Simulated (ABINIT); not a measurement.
# Ru (P6_3/mmc) in ABINIT: notebook, part 2 of 2

ABINIT 10.8.3 (patched build). The steps go on from the part before.

## Step 4: Phonons, PBE (cell relaxed at zero pressure by an earlier run)

run.abi reads:

```
ndtset 2

pp_dirpath "./"
pseudos "Ru.upf"

acell 2.721172 2.7211719999 4.29843746 Angstrom
rprim
     1.0000000000     0.0000000000     0.0000000000
    -0.5000000000     0.8660254038     0.0000000000
     0.0000000000     0.0000000000     1.0000000000
ntypat 1
znucl 44
natom 2
typat 1 1
chkprim 0
chksymtnons 0
tolsym 1.0e-6
xred
            2/3            1/3            3/4
            1/3            2/3            1/4

ecut 1034.032677 eV
ecutsm 0.5

ngkpt 10 10 4
nshiftk 1
shiftk 0.0 0.0 0.0

ixc 11

nband 23
occopt 3
tsmear 0.00367493

nstep 80

prteig 0
prtebands 0
prtwf 0
prtden 0
prtpot 0

kptopt1 1
tolvrs1 1.0e-15
prtwf1 1
tolwfr1 1.0e-17
nbdbuf1 3

rfphon2 1
rfatpol2 1 2
rfdir2 1 1 1
getwfk2 1
kptopt2 2
nqpt2 1
qpt2 0.0 0.0 0.0
tolvrs2 1.0e-8
```

mrgddb.in reads:

```
merged_DDB
Ru
2
runo_DS1_DDB
runo_DS2_DDB
```

anaddb.abi reads:

```
ddb_filepath "merged_DDB"
output_file "anaddb.abo"
outdata_prefix "ana"
asr 1
chneut 0
dipdip 0
dieflag 0
enunit 0
eivec 1
nph1l 1
qph1l 0.0 0.0 0.0 1.0
```

Potentials or basis: PseudoDojo NC SR PBE v0.4.1 standard.

On the command line:

```console
$ abinit run.abi > log 2>&1
$ mrgddb < mrgddb.in > mrgddb.log 2>&1
$ anaddb anaddb.abi > anaddb.log 2>&1
```

run.abo:

```text
.Version 10.8.3 of ABINIT
 DATASET    1 : space group P6_3/m m c (#194); Bravais hP (primitive hexag.)
================================================================================
 Values of the parameters that define the memory need for DATASET  1.
     intxc =       0    ionmov =       0      iscf =       7    lmnmax =       6
     lnmax =       6     mgfft =      48  mpssoang =       3    mqgrid =    3001
     natom =       2  nloc_mem =       1    nspden =       1   nspinor =       1
    nsppol =       1      nsym =      24    n1xccc =    2501    ntypat =       1
    occopt =       3   xclevel =       2
       mpw =        2094          nfft =       43200          nkpt =          42
================================================================================
================================================================================

 DATASET    2 : space group P6_3/m m c (#194); Bravais hP (primitive hexag.)
================================================================================
 Values of the parameters that define the memory need for DATASET  2 (RF).
     intxc =       0      iscf =       7    lmnmax =       6     lnmax =       6
     mgfft =      48  mpssoang =       3    mqgrid =    3001     natom =       2
  nloc_mem =       1    nspden =       1   nspinor =       1    nsppol =       1
      nsym =      24    n1xccc =    2501    ntypat =       1    occopt =       3
   xclevel =       2
      nfft =       43200          nkpt =         204
================================================================================
================================================================================

--------------------------------------------------------------------------------
------------- Echo of variables that govern the present computation ------------
--------------------------------------------------------------------------------
 -outvars: echo values of preprocessed input variables --------
            acell      5.1422698215E+00  5.1422698213E+00  8.1228695687E+00 Bohr
              amu      1.01070000E+02
          chkprim           0
      chksymtnons           0
             ecut      3.80000000E+01 Hartree
           ecutsm      5.00000000E-01 Hartree
           getwfk1          0
           getwfk2          1
                       outvar_i_n : Printing only first  50 k-points.
              ixc          11
           jdtset        1    2
                       outvar_i_n : Printing only first  50 k-points.
           kptopt1          1
           kptopt2          2
         kptrlatt       10    0    0      0   10    0      0    0    4
          kptrlen      3.24914783E+01
            natom           2
            nband1         23
            nband2         23
           nbdbuf1          3
           nbdbuf2          2
           ndtset           2
            ngfft          30      30      48
             nkpt1         42
             nkpt2        204
             nqpt1          0
             nqpt2          1
            nstep          80
             nsym          24
           ntypat           1
                       prtocc : prtvol=0, do not print more k-points.
           occopt           3
        optdriver1          0
        optdriver2          1
           prtden           0
        prtebands           0
           prteig           0
            prtwf1          1
            prtwf2          0
           rfphon1          0
           rfphon2          1
            rprim      1.0000000000E+00  0.0000000000E+00  0.0000000000E+00
                      -5.0000000000E-01  8.6602540380E-01  0.0000000000E+00
                       0.0000000000E+00  0.0000000000E+00  1.0000000000E+00
          spgroup         194
           tolsym      1.00000000E-06
           tolvrs1     1.00000000E-15
           tolvrs2     1.00000000E-08
           tolwfr1     1.00000000E-17
[... 262 lines left out ...]
 ETOT  6   1.7521176043671     -9.993E-04 1.417E-03 4.066E-04
 ETOT  7   1.7521173149349     -2.894E-07 2.351E-03 3.972E-06
 ETOT  8   1.7521173124852     -2.450E-09 3.787E-04 1.942E-08
 ETOT  9   1.7521173124848     -4.547E-13 1.095E-03 3.285E-09

 At SCF step    9       vres2   =  3.28E-09 < tolvrs=  1.00E-08 =>converged.
================================================================================

 ----iterations are completed or convergence reached----

 Mean square residual over all n,k,spin=   87.890E-08; max=  10.946E-04

 2DEtotal=    0.1752117312E+01 Ha. Also 2DEtotal=    0.476775409383E+02 eV
    (2DErelax=   -3.0661109252E+03 Ha. 2DEnonrelax=    3.0678630426E+03 Ha)
    (  non-var. 2DEtotal :    1.7521127400E+00 Ha)

--------------------------------------------------------------------------------
 Perturbation wavevector (in red.coord.)   0.000000  0.000000  0.000000
 Perturbation : displacement of atom   1   along direction   3
 Found     6 symmetries that leave the perturbation invariant.
 symkpt : the number of k-points, thanks to the symmetries,
 is reduced to    50 .

--------------------------------------------------------------------------------

--------------------------------------------------------------------------------

 dfpt_looppert : total number of electrons, from k and k+q
  fully or partially occupied states are    3.200000E+01 and    3.200000E+01.
 Initialisation of the first-order wave-functions :
  ireadwf=   0

--- !BeginCycle
iteration_state: {dtset: 2, }
solver: {iscf: 7, nstep: 80, nline: 4, wfoptalg: 0, }
tolerances: {tolvrs: 1.00E-08, }
...

     iter   2DEtotal(Ha)        deltaE(Ha) residm    vres2
-ETOT  1   9.8069301940988     -8.551E+03 1.542E+01 7.020E+03
 ETOT  2   6.7524558037159     -3.054E+00 1.638E+00 6.133E+02
 ETOT  3   6.6406430486123     -1.118E-01 9.927E-02 9.355E+01
 ETOT  4   6.7979793237820      1.573E-01 3.268E-02 7.241E+02
 ETOT  5   6.6191868175821     -1.788E-01 4.046E-02 2.312E-01
 ETOT  6   6.6191247794842     -6.204E-05 1.580E-02 2.293E-03
 ETOT  7   6.6191233462952     -1.433E-06 2.269E-02 5.453E-05
 ETOT  8   6.6191233260280     -2.027E-08 8.757E-03 1.091E-05
 ETOT  9   6.6191233198143     -6.214E-09 1.233E-02 1.917E-07
 ETOT 10   6.6191233196579     -1.564E-10 4.838E-03 1.850E-09

 At SCF step   10       vres2   =  1.85E-09 < tolvrs=  1.00E-08 =>converged.
================================================================================

 ----iterations are completed or convergence reached----

 Mean square residual over all n,k,spin=   49.020E-07; max=  48.379E-04

 2DEtotal=    0.6619123320E+01 Ha. Also 2DEtotal=    0.180115521261E+03 eV
    (2DErelax=   -8.5539333481E+03 Ha. 2DEnonrelax=    8.5605524714E+03 Ha)
    (  non-var. 2DEtotal :    6.6190953053E+00 Ha)

================================================================================

 ---- first-order wavefunction calculations are completed ----

 ==> Compute Derivative Database <==

  Dynamical matrix, in cartesian coordinates,
   if specified in the inputs, asr has been imposed
     j1       j2             matrix element
  dir pert dir pert     real part    imaginary part

   1    1   1    1         0.0662506696         0.0000000000
   1    1   1    2        -0.0662506696        -0.0000000000

   2    1   2    1         0.0662506695         0.0000000000
   2    1   2    2        -0.0662506695        -0.0000000000
[... 10 lines left out ...]
   3    2   3    1        -0.1003505179         0.0000000000
   3    2   3    2         0.1003505179        -0.0000000000

  Phonon wavevector (reduced coordinates) :  0.00000  0.00000  0.00000
 Phonon energies in Hartree :
   0.000000E+00  0.000000E+00  0.000000E+00  8.480451E-04  8.480451E-04
   1.043719E-03
 Phonon frequencies in cm-1    :
   0.000000E+00  0.000000E+00  0.000000E+00  1.861244E+02  1.861244E+02
   2.290699E+02

== END DATASET(S) ==============================================================
================================================================================

 -outvars: echo values of variables after computation  --------
            acell      5.1422698215E+00  5.1422698213E+00  8.1228695687E+00 Bohr
           etotal1    -2.0216262396E+02
           etotal2     6.6191233197E+00
            fcart1     4.4508524818E-28  7.5579437594E-29 -0.0000000000E+00
                      -4.4508524818E-28 -7.5579437594E-29 -0.0000000000E+00
            fcart2     0.0000000000E+00  0.0000000000E+00  0.0000000000E+00
                       0.0000000000E+00  0.0000000000E+00  0.0000000000E+00
            rprim      1.0000000000E+00  0.0000000000E+00  0.0000000000E+00
                      -5.0000000000E-01  8.6602540380E-01  0.0000000000E+00
                       0.0000000000E+00  0.0000000000E+00  1.0000000000E+00
           strten1    -6.4144730396E-05 -6.4144729001E-05  5.3717961485E-05
                       0.0000000000E+00  0.0000000000E+00 -7.8818679228E-13
           strten2     0.0000000000E+00  0.0000000000E+00  0.0000000000E+00
                       0.0000000000E+00  0.0000000000E+00  0.0000000000E+00
           xangst      1.3605860000E+00  7.8553469334E-01  3.2238280950E+00
                       3.3333473688E-11  1.5710693867E+00  1.0746093650E+00
             xred      6.6666666667E-01  3.3333333333E-01  7.5000000000E-01
                       3.3333333333E-01  6.6666666667E-01  2.5000000000E-01
 Calculation completed.
```

Results:

```
Free energy                   : -5501.1252 eV
Band gap on the k mesh        : none (metal or under the smearing width)
Highest phonon frequency at Γ : 229 cm⁻¹
```

Phonon frequencies in cm⁻¹ (negative: imaginary):
| q point | frequencies |
| --- | --- |
| (0.000, 0.000, 0.000) | 0 0 0 186 186 229 |

Caveat: the k mesh is coarse (spacing up to 0.37 Å⁻¹), so the values aren't converged; the mesh is coarse for a metal's response.
